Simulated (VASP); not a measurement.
Input of a VASP 6.6.1 run:

The input INCAR:

```
SYSTEM = CaH2O2
PREC = Accurate ; ENCUT = 520
EDIFF = 1E-7 ; ISMEAR = -5
SIGMA = 0.01 ; LREAL = .FALSE.
LASPH = .TRUE. ; NELM = 60
ALGO = Normal ; ISIF = 2
LWAVE = .FALSE. ; LCHARG = .FALSE.
METAGGA = SCAN ; LMIXTAU = .TRUE.
LUSE_VDW = .TRUE. ; IVDW_NL = 2
BPARAM = 15.7 ; CPARAM = 0.0093
NBANDS = 13
```

File KPOINTS:

```
Automatic mesh
0
G
  9 9 6
  0 0 0
```

File POSCAR:

```
CaH2O2
1.0
    3.5890000000      0.0000000000      0.0000000000
   -1.7945000000      3.1081651742      0.0000000000
    0.0000000000      0.0000000000      4.9110000000
Ca O H
1 2 2
Direct
    0.0000000000      0.0000000000      0.0000000000
    0.6666666667      0.3333333333      0.2341000000
    0.3333333333      0.6666666667      0.7659000000
    0.6666666667      0.3333333333      0.4285000000
    0.3333333333      0.6666666667      0.5715000000
```

The input KPOINTS_OPT:

```
path GMKGALHA,LM,KH
10
line-mode
reciprocal
 0.0000000000  0.0000000000  0.0000000000  G
 0.5000000000  0.0000000000  0.0000000000  M

 0.5000000000  0.0000000000  0.0000000000  M
 0.3333333333  0.3333333333  0.0000000000  K

 0.3333333333  0.3333333333  0.0000000000  K
 0.0000000000  0.0000000000  0.0000000000  G

 0.0000000000  0.0000000000  0.0000000000  G
 0.0000000000  0.0000000000  0.5000000000  A

 0.0000000000  0.0000000000  0.5000000000  A
 0.5000000000  0.0000000000  0.5000000000  L

 0.5000000000  0.0000000000  0.5000000000  L
 0.3333333333  0.3333333333  0.5000000000  H

 0.3333333333  0.3333333333  0.5000000000  H
 0.0000000000  0.0000000000  0.5000000000  A

 0.5000000000  0.0000000000  0.5000000000  L
 0.5000000000  0.0000000000  0.0000000000  M

 0.3333333333  0.3333333333  0.0000000000  K
 0.3333333333  0.3333333333  0.5000000000  H
```

Potentials or basis: VASP PAW PBE potentials, release 64 (Ca_sv, O, H).

The run is started by

```bash
$ cat potpaw_PBE.64/Ca_sv/POTCAR potpaw_PBE.64/O/POTCAR potpaw_PBE.64/H/POTCAR > POTCAR
$ mpirun -np 1 vasp_std > vasp.out
```

Task: What does it give for the largest force?

Result: 0.615 eV/Å.

Task: What does it give for the band gap on the k mesh?

Result: 4.66 eV, direct.

Task: What does it give for the pressure?

Result: 0.1 GPa.

Task: What does it give for the band gap along the path?

Result: 4.66 eV, direct.

Stress tensor (GPa, compression positive):
```
-0.94  0.00  0.00
 0.00 -0.94  0.00
 0.00  0.00  2.05
```

Caveat: the PAW data sets were made with another functional, which shifts forces and pressure a little. SCAN opens gaps a little over a GGA but as a rule still falls short of measured ones.

Cost: the VASP run behind this (5 atoms in its input) took 3.9 min (wall time) on one MPI rank of Intel Xeon 6975P-C (Granite Rapids). The host was shared with other jobs.
